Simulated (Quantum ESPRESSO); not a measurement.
# TaS2 (P-3m1) in Quantum ESPRESSO: further runs

Aim: see how the results for TaS2 move with the level of theory and the settings. Levels: PBE, LDA+U. Tasks: phonons, Hubbard U by linear response, Wannier functions.

Everything below comes from runs of Quantum ESPRESSO 7.5. Logs are shortened: lines on timing, memory, paths and dates and some standing lists are left out, and cuts for length are marked.

### 1 Starting point

Symmetry: P-3m1, No. 164, trigonal system. Conventional cell: a = 3.350 Å, b = 3.350 Å, c = 5.860 Å, α = 90.00°, β = 90.00°, γ = 120.00°. Ta (site symmetry -3m) is surrounded by 6 S at 2.43 Å. S (site symmetry 3m) has 3 Ta at 2.43 Å as nearest neighbours.

### 2 Phonons, PBE

pw.in

```
&CONTROL
  calculation = 'scf'
  prefix = 'pwscf'
  outdir = './tmp'
  pseudo_dir = './pseudo'
  tprnfor = .true.
  tstress = .true.
  disk_io = 'low'
/
&SYSTEM
  ibrav = 0
  nat = 3
  ntyp = 2
  ecutwfc = 58
  nbnd = 19
  occupations = 'smearing'
  smearing = 'gaussian'
  degauss = 0.01999163
/
&ELECTRONS
  conv_thr = 6d-10
  electron_maxstep = 120
  mixing_beta = 0.5
/
ATOMIC_SPECIES
Ta   180.9479 Ta.upf
S     32.0600 S.upf
CELL_PARAMETERS angstrom
   3.3500000000    0.0000000000    0.0000000000
  -1.6750000000    2.9011851027    0.0000000000
   0.0000000000    0.0000000000    5.8600000000
ATOMIC_POSITIONS crystal
Ta     0.0000000000    0.0000000000    0.0000000000
S      0.6666666667    0.3333333333    0.7500000000
S      0.3333333333    0.6666666667    0.2500000000
K_POINTS automatic
9 9 5 0 0 0
```

relax.in

```
&CONTROL
  calculation = 'relax'
  prefix = 'pwscf'
  outdir = './tmp'
  pseudo_dir = './pseudo'
  tprnfor = .true.
  tstress = .true.
  disk_io = 'low'
  nstep = 40
  forc_conv_thr = 0.0001
  etot_conv_thr = 1d-06
/
&SYSTEM
  ibrav = 0
  nat = 3
  ntyp = 2
  ecutwfc = 58
  nbnd = 19
  occupations = 'smearing'
  smearing = 'gaussian'
  degauss = 0.01999163
/
&ELECTRONS
  conv_thr = 6d-10
  electron_maxstep = 120
  mixing_beta = 0.5
/
&IONS
  ion_dynamics = 'bfgs'
/
ATOMIC_SPECIES
Ta   180.9479 Ta.upf
S     32.0600 S.upf
CELL_PARAMETERS angstrom
   3.3500000000    0.0000000000    0.0000000000
  -1.6750000000    2.9011851027    0.0000000000
   0.0000000000    0.0000000000    5.8600000000
ATOMIC_POSITIONS crystal
Ta     0.0000000000    0.0000000000    0.0000000000
S      0.6666666667    0.3333333333    0.7500000000
S      0.3333333333    0.6666666667    0.2500000000
K_POINTS automatic
9 9 5 0 0 0
```

scf2.in

```
&CONTROL
  calculation = 'scf'
  prefix = 'pwscf'
  outdir = './tmp'
  pseudo_dir = './pseudo'
  tprnfor = .true.
  tstress = .true.
  disk_io = 'low'
/
&SYSTEM
  ibrav = 0
  nat = 3
  ntyp = 2
  ecutwfc = 58
  nbnd = 19
  occupations = 'smearing'
  smearing = 'gaussian'
  degauss = 0.01999163
/
&ELECTRONS
  conv_thr = 1d-13
  electron_maxstep = 120
  mixing_beta = 0.5
  startingpot = 'file'
  startingwfc = 'file'
/
ATOMIC_SPECIES
Ta   180.9479 Ta.upf
S     32.0600 S.upf
CELL_PARAMETERS angstrom
   3.3500000000    0.0000000000    0.0000000000
  -1.6750000000    2.9011851027    0.0000000000
   0.0000000000    0.0000000000    5.8600000000
ATOMIC_POSITIONS crystal
Ta     0.0000000000    0.0000000000    0.0000000000
S      0.6666666667    0.3333333333    0.7379584984
S      0.3333333333    0.6666666667    0.2620415016
K_POINTS automatic
9 9 5 0 0 0
```

ph.in

```
phonons of TaS2
&INPUTPH
  prefix = 'pwscf'
  outdir = './tmp'
  tr2_ph = 1d-16
  fildyn = 'dyn'
  niter_ph = 60
  alpha_mix(1) = 0.4
/
0.0000000000 0.0000000000 0.0000000000
```

dynmat.in

```
&INPUT
  fildyn = 'dyn'
  asr = 'crystal'
  filout = 'dynmat.disp'
  fileig = 'dynmat.eig'
/
```

Potentials or basis: PseudoDojo 0.4.1 SR PBE standard.

On the command line:

```
OMP_NUM_THREADS=1 pw.x -in pw.in > pw.out
OMP_NUM_THREADS=1 pw.x -in relax.in > relax.out
OMP_NUM_THREADS=1 pw.x -in scf2.in > scf2.out
OMP_NUM_THREADS=1 ph.x -in ph.in > ph.out
OMP_NUM_THREADS=1 dynmat.x -in dynmat.in > dynmat.out
```

pw.out:

```text
This program is part of the open-source Quantum ESPRESSO suite
     for quantum simulation of materials; please cite
[... 9 lines left out ...]
     --------------------
     sticks:   dense  smooth     PW     G-vecs:    dense   smooth      PW
     Sum         649     649    199                22937    22937    3755

     Using Slab Decomposition

     bravais-lattice index     =            0
     lattice parameter (alat)  =       6.3306  a.u.
     unit-cell volume          =     384.3390 (a.u.)^3
     number of atoms/cell      =            3
     number of atomic types    =            2
     number of electrons       =        25.00
     number of Kohn-Sham states=           19
     kinetic-energy cutoff     =      58.0000  Ry
     charge density cutoff     =     232.0000  Ry
     scf convergence threshold =      6.0E-10
     mixing beta               =       0.5000
     number of iterations used =            8  plain     mixing
     Exchange-correlation= PBE
                           (   1   4   3   4   0   0   0)

     celldm(1)=   6.330583  celldm(2)=   0.000000  celldm(3)=   0.000000
     celldm(4)=   0.000000  celldm(5)=   0.000000  celldm(6)=   0.000000

     crystal axes: (cart. coord. in units of alat)
               a(1) = (   1.000000   0.000000   0.000000 )
               a(2) = (  -0.500000   0.866025   0.000000 )
               a(3) = (   0.000000   0.000000   1.749254 )

     reciprocal axes: (cart. coord. in units 2 pi/alat)
               b(1) = (  1.000000  0.577350 -0.000000 )
               b(2) = (  0.000000  1.154701  0.000000 )
               b(3) = (  0.000000 -0.000000  0.571672 )

     PseudoPot. # 1 for Ta read from file:
     Ta.upf
     Pseudo is Norm-conserving + core correction, Zval = 13.0
     Generated using ONCVPSP code by D. R. Hamann
     Using radial grid of 1450 points,  8 beta functions with:
                l(1) =   0
                l(2) =   0
                l(3) =   1
                l(4) =   1
                l(5) =   2
                l(6) =   2
                l(7) =   3
                l(8) =   3

     PseudoPot. # 2 for S  read from file:
     S.upf
     Pseudo is Norm-conserving + core correction, Zval =  6.0
     Generated using ONCVPSP code by D. R. Hamann
     Using radial grid of 1146 points,  6 beta functions with:
                l(1) =   0
                l(2) =   0
                l(3) =   1
                l(4) =   1
                l(5) =   2
                l(6) =   2

     atomic species   valence    mass     pseudopotential
     Ta               13.00   180.94790     Ta( 1.00)
     S                 6.00    32.06000     S ( 1.00)

     12 Sym. Ops., with inversion, found

   Cartesian axes

     site n.     atom                  positions (alat units)
         1        Ta     tau(   1) = (   0.0000000   0.0000000   0.0000000  )
         2        S      tau(   2) = (   0.5000000   0.2886751   1.3119403  )
         3        S      tau(   3) = (  -0.0000000   0.5773503   0.4373134  )

     number of k points=    50  Gaussian smearing, width (Ry)=  0.0200
                       cart. coord. in units 2pi/alat
        k(    1) = (   0.0000000   0.0000000   0.0000000), wk =   0.0049383
        k(    2) = (   0.0000000   0.0000000   0.1143345), wk =   0.0098765
        k(    3) = (   0.0000000   0.0000000   0.2286689), wk =   0.0098765
        k(    4) = (   0.0000000   0.1283001   0.0000000), wk =   0.0296296
        k(    5) = (   0.0000000   0.1283001   0.1143345), wk =   0.0296296
        k(    6) = (   0.0000000   0.1283001   0.2286689), wk =   0.0296296
[... 42 lines left out ...]
        k(   49) = (  -0.2222222   0.5132002  -0.1143345), wk =   0.0592593
        k(   50) = (  -0.2222222   0.5132002  -0.2286689), wk =   0.0592593

     Dense  grid:    22937 G-vectors     FFT dimensions: (  32,  32,  54)

     Initial potential from superposition of free atoms

     starting charge      24.9990, renormalised to      25.0000
     Starting wfcs are   18 randomized atomic wfcs +    1 random wfcs

     Self-consistent Calculation

     iteration #  1     ecut=    58.00 Ry     beta= 0.50
     Davidson diagonalization with overlap
     ethr =  1.00E-02,  avg # of iterations =  5.0

     Threshold (ethr) on eigenvalues was too large:
     Diagonalizing with lowered threshold

     Davidson diagonalization with overlap
     ethr =  4.94E-04,  avg # of iterations =  2.1

     total energy              =    -174.54561104 Ry
     estimated scf accuracy    <       0.13119788 Ry

     iteration #  2     ecut=    58.00 Ry     beta= 0.50
     Davidson diagonalization with overlap
     ethr =  5.25E-04,  avg # of iterations =  2.0

     total energy              =    -174.55950270 Ry
     estimated scf accuracy    <       0.05126372 Ry

     iteration #  3     ecut=    58.00 Ry     beta= 0.50
     Davidson diagonalization with overlap
     ethr =  2.05E-04,  avg # of iterations =  2.6

     total energy              =    -174.57223215 Ry
     estimated scf accuracy    <       0.02213544 Ry

     iteration #  4     ecut=    58.00 Ry     beta= 0.50
     Davidson diagonalization with overlap
     ethr =  8.85E-05,  avg # of iterations =  1.5

     total energy              =    -174.57514872 Ry
     estimated scf accuracy    <       0.00065839 Ry

     iteration #  5     ecut=    58.00 Ry     beta= 0.50
     Davidson diagonalization with overlap
     ethr =  2.63E-06,  avg # of iterations =  5.7

     total energy              =    -174.57521295 Ry
     estimated scf accuracy    <       0.00010364 Ry

     iteration #  6     ecut=    58.00 Ry     beta= 0.50
     Davidson diagonalization with overlap
     ethr =  4.15E-07,  avg # of iterations =  2.0

     total energy              =    -174.57523287 Ry
     estimated scf accuracy    <       0.00000115 Ry

     iteration #  7     ecut=    58.00 Ry     beta= 0.50
     Davidson diagonalization with overlap
     ethr =  4.59E-09,  avg # of iterations =  3.8

     total energy              =    -174.57523347 Ry
     estimated scf accuracy    <       0.00000010 Ry

     iteration #  8     ecut=    58.00 Ry     beta= 0.50
     Davidson diagonalization with overlap
     ethr =  4.03E-10,  avg # of iterations =  2.7

     total energy              =    -174.57523351 Ry
     estimated scf accuracy    <       0.00000001 Ry

     iteration #  9     ecut=    58.00 Ry     beta= 0.50
     Davidson diagonalization with overlap
     ethr =  4.09E-11,  avg # of iterations =  2.2

     total energy              =    -174.57523351 Ry
     estimated scf accuracy    <          2.1E-09 Ry

     iteration # 10     ecut=    58.00 Ry     beta= 0.50
     Davidson diagonalization with overlap
     ethr =  8.48E-12,  avg # of iterations =  2.1

     End of self-consistent calculation

          k = 0.0000 0.0000 0.0000 (  2901 PWs)   bands (ev):

   -58.1191 -24.5959 -24.5602 -24.5602  -4.5101  -2.4315   3.6665   6.3842
     6.3842   9.2938   9.8382   9.8382  10.6941  10.6941  10.9444  14.7402
    14.7402  15.8251  16.2160

          k = 0.0000 0.0000 0.1143 (  2889 PWs)   bands (ev):

   -58.1191 -24.5960 -24.5602 -24.5602  -4.4322  -2.5923   4.0079   6.3940
     6.3940   8.4698   9.7899   9.7899  10.6842  10.6842  11.4353  14.8781
    14.8781  15.8337  16.7288

          k = 0.0000 0.0000 0.2287 (  2865 PWs)   bands (ev):

   -58.1191 -24.5961 -24.5602 -24.5602  -4.2770  -2.8720   4.7366   6.4101
     6.4101   7.3126   9.7143   9.7143  10.6678  10.6678  11.8501  15.1147
    15.1147  16.0334  17.5758

          k = 0.0000 0.1283 0.0000 (  2877 PWs)   bands (ev):

   -58.1176 -24.5966 -24.5888 -24.5685  -4.3182  -2.4417   3.8958   6.0898
     6.4845   8.5778   9.1895   9.4047  10.6920  11.3829  11.4071  14.3752
    14.7199  16.7897  16.9969

          k = 0.0000 0.1283 0.1143 (  2888 PWs)   bands (ev):

   -58.1176 -24.5966 -24.5889 -24.5685  -4.2427  -2.5845   4.1909   6.0706
     6.4758   8.4334   8.8270   9.2141  10.7456  11.3829  11.8727  14.5246
    14.6460  16.6428  17.5277

          k = 0.0000 0.1283 0.2287 (  2867 PWs)   bands (ev):

   -58.1176 -24.5966 -24.5890 -24.5685  -4.0868  -2.8467   4.8868   5.8478
     6.4948   7.9202   8.4570   9.1405  10.7903  11.3717  12.3200  14.5758
    14.8714  16.8228  18.0739

          k = 0.0000 0.2566 0.0000 (  2877 PWs)   bands (ev):

   -58.1137 -24.6873 -24.5892 -24.5711  -3.7981  -2.4639   4.5062   5.6656
     6.6650   6.7525   8.5388   9.0537  10.3245  12.0859  12.1227  14.7412
    14.9358  17.7002  18.2426

          k = 0.0000 0.2566 0.1143 (  2875 PWs)   bands (ev):

   -58.1137 -24.6873 -24.5892 -24.5712  -3.7438  -2.5428   4.5287   5.8111
     6.6047   6.6247   8.6203   9.0554  10.2029  12.1699  12.5950  14.4603
    14.6829  17.2651  17.8679

          k = 0.0000 0.2566 0.2287 (  2857 PWs)   bands (ev):

   -58.1137 -24.6873 -24.5892 -24.5712  -3.5926  -2.7569   4.8414   5.7056
     6.6294   6.7317   8.4809   8.5878  10.3326  12.2126  12.9835  14.1557
    14.7386  17.2835  17.7131

          k = 0.0000 0.3849 0.0000 (  2869 PWs)   bands (ev):

   -58.1093 -24.7885 -24.6127 -24.5508  -3.1570  -2.4370   4.6825   5.4985
     5.8682   6.6704   8.0562   8.3283  10.0204  12.6374  12.8842  15.4402
    15.6519  17.1106  17.5224

          k = 0.0000 0.3849 0.1143 (  2862 PWs)   bands (ev):

   -58.1093 -24.7885 -24.6127 -24.5508  -3.1840  -2.3877   4.4453   5.2367
     6.2399   6.6053   8.4550   8.5576   9.7692  12.6641  13.2755  14.9917
    15.1149  16.4563  16.8372

          k = 0.0000 0.3849 0.2287 (  2861 PWs)   bands (ev):

   -58.1093 -24.7885 -24.6127 -24.5509  -3.1058  -2.4830   4.4156   5.1625
     6.5385   6.5696   8.4580   8.5122   9.7222  12.7323  13.2290  14.9399
    14.9647  16.4014  16.5483
[... 183 lines left out ...]
   -58.1064 -24.8535 -24.6280 -24.5375  -2.8315  -2.2220   3.8120   5.7530
     6.2953   6.5266   7.2828   8.4275   9.8457  13.0694  13.4729  15.2942
    15.6173  16.7343  17.6774

          k = 0.0000 0.5132-0.2287 (  2858 PWs)   bands (ev):

   -58.1064 -24.8534 -24.6280 -24.5376  -2.8965  -2.1274   3.7381   5.4005
     6.3572   6.4526   7.9919   8.5832   9.6221  13.0742  13.4582  15.2360
    15.3381  16.2923  17.1267

          k =-0.1111 0.3208-0.1143 (  2866 PWs)   bands (ev):

   -58.1107 -24.7450 -24.6162 -24.5574  -3.2678  -2.5895   5.1334   5.4167
     5.9396   6.8864   7.5957   8.3663  10.8805  11.6846  13.0196  14.5503
    15.7069  18.3116  18.5077

          k =-0.1111 0.3208-0.2287 (  2865 PWs)   bands (ev):

   -58.1107 -24.7450 -24.6162 -24.5574  -3.1302  -2.7475   4.9176   5.4512
     6.2611   6.9097   7.6459   8.2641  10.8239  11.7474  13.2006  14.4536
    15.1321  17.9382  18.1883

          k =-0.1111 0.4491-0.1143 (  2860 PWs)   bands (ev):

   -58.1070 -24.8210 -24.6424 -24.5407  -2.7532  -2.4590   4.3553   5.5403
     6.2777   6.4992   7.4461   7.6527  10.6896  12.3451  13.4187  14.8559
    16.5119  16.9744  17.7294

          k =-0.1111 0.4491-0.2287 (  2862 PWs)   bands (ev):

   -58.1070 -24.8210 -24.6424 -24.5407  -2.8070  -2.3887   4.2568   5.2253
     6.4155   6.6756   7.6321   7.8727  10.4676  12.3703  13.3994  14.6941
    16.2289  16.8884  17.1763

          k =-0.2222 0.5132-0.1143 (  2862 PWs)   bands (ev):

   -58.1051 -24.8155 -24.7031 -24.5318  -2.5193  -2.2994   4.3880   5.2715
     6.0240   6.6469   6.8193   7.5399  11.4611  12.3100  13.1897  14.5860
    16.0717  16.8963  18.3669

          k =-0.2222 0.5132-0.2287 (  2869 PWs)   bands (ev):

   -58.1051 -24.8155 -24.7031 -24.5319  -2.5718  -2.2422   4.3783   5.1489
     6.1089   6.5915   7.0101   7.6171  11.1632  12.1706  13.1535  14.6690
    16.6043  17.1305  18.0091

     the Fermi energy is    10.6578 ev

!    total energy              =    -174.57523351 Ry
     estimated scf accuracy    <          1.0E-11 Ry
     smearing contrib. (-TS)   =      -0.00423982 Ry
     internal energy E=F+TS    =    -174.57099368 Ry

     The total energy is F=E-TS. E is the sum of the following terms:
     one-electron contribution =     -61.83287429 Ry
     hartree contribution      =      40.40317393 Ry
     xc contribution           =     -42.43690711 Ry
     ewald contribution        =    -110.70438622 Ry

     convergence has been achieved in  10 iterations

     Forces acting on atoms (cartesian axes, Ry/au):

     atom    1 type  1   force =     0.00000000   -0.00000000    0.00000000
     atom    2 type  2   force =     0.00000000    0.00000000   -0.04661807
     atom    3 type  2   force =     0.00000000    0.00000000    0.04661807

     Total force =     0.065928     Total SCF correction =     0.000003

     Computing stress (Cartesian axis) and pressure

          total   stress  (Ry/bohr**3)                   (kbar)     P=       90.96
   0.00051744   0.00000000   0.00000000           76.12        0.00        0.00
  -0.00000000   0.00051744   0.00000000           -0.00       76.12        0.00
   0.00000000   0.00000000   0.00082009            0.00        0.00      120.64

=------------------------------------------------------------------------------=
   JOB DONE.
=------------------------------------------------------------------------------=
```

Wall time 17 min (1 thread of Arm Neoverse V1, shared host); peak memory 0.1 GiB.

What came out:

| Item | Value |
| --- | --- |
| Free energy | -2375.3002 eV |
| Pressure after relaxing | 2.7 GPa |
| Band gap on the k mesh | none (metal or under the smearing width) |
| Highest phonon frequency at Γ | 370 cm⁻¹ |

Step by step:
| step | energy change (eV) | largest force (eV/Å) | pressure (GPa) |
| --- | --- | --- | --- |
| 1 | 0.0000 | 1.1986 | 9.10 |
| 2 | -0.0484 | 0.7655 | 6.77 |
| 3 | -0.0774 | 0.3066 | 4.33 |
| 4 | -0.0831 | 0.0103 | 2.76 |
| 5 | -0.0831 | 0.0002 | 2.71 |

Final structure:
```
Ta S
1.0
     3.35000    0.00000    0.00000
    -1.67500    2.90119    0.00000
     0.00000    0.00000    5.86000
Ta S
1 2
Cartesian
  0.0000 0.0000 0.0000
  1.6750 0.9671 4.3244
  0.0000 1.9341 1.5356
```

Levels at points of the mesh, in eV from the Fermi level:
```tsv
k point	band 11	band 12	band 13	band 14	band 15	band 16
(0.00, 0.00, 0.00)	-0.65	-0.65	0.06	0.19	0.19	3.75
```

Phonon frequencies in cm⁻¹ (negative: imaginary):
```
              q point                      frequencies
(0.000, 0.000, 0.000)  -1 -1 2 217 217 262 262 367 370
```

Optical modes at Γ, degenerate ones joined:
```tsv
cm⁻¹	components	symmetry	active in
217	2	Eu	IR
262	2	Eg	Raman
367	1	A2u	IR
370	1	A1g	Raman
```

Caveat: the mesh is thin for the phonons of a metal; this functional lacks dispersion, which binds the layers, so the pressure and a relaxed spacing across them are unreliable. The run has no spin-orbit coupling, so splittings on Ta are missing.

(Continued in part 2 of 3.)
